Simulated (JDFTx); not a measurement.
## Cr: equation of state with PBEsol

The system is Cr.

```
CELL_PARAMETERS angstrom
-1.48445 1.48445 1.48445
1.48445 -1.48445 1.48445
1.48445 1.48445 -1.48445
ATOMIC_POSITIONS crystal
Cr 0.00000 0.00000 0.00000
```

```
Program                                 : JDFTx 1.7.0 (patched build)
Task                                    : equation of state
Functional                              : PBEsol
Potentials or basis                     : PseudoDojo-SR-PBEsol-0.4.1-standard
Cutoff                                  : 1279 eV
Density cutoff                          : 5116 eV
k mesh                                  : 12 × 12 × 12
Occupations                             : fermi-dirac, width 0.05 eV
Spin                                    : collinear spin, ferromagnetic start
Starting moments                        : [3.0] μB
Density cutoff over wavefunction cutoff : 4
Max SCF steps                           : 100
SCF threshold on the energy             : 1e-09 Ha
Solver of the electrons                 : scf
```

- Equilibrium volume: 11.15 Å³/atom (rough: see the caveat)
- Bulk modulus: 285 GPa (rough)

Energy against volume, from the lowest point:
```csv
volume (Å³/atom),energy (meV/atom)
12.299,0.00
12.561,39.96
12.823,85.47
13.084,135.88
13.346,190.60
13.608,249.11
13.870,310.93
```

Caveat: the minimum lies near or beyond the end of the volumes run.
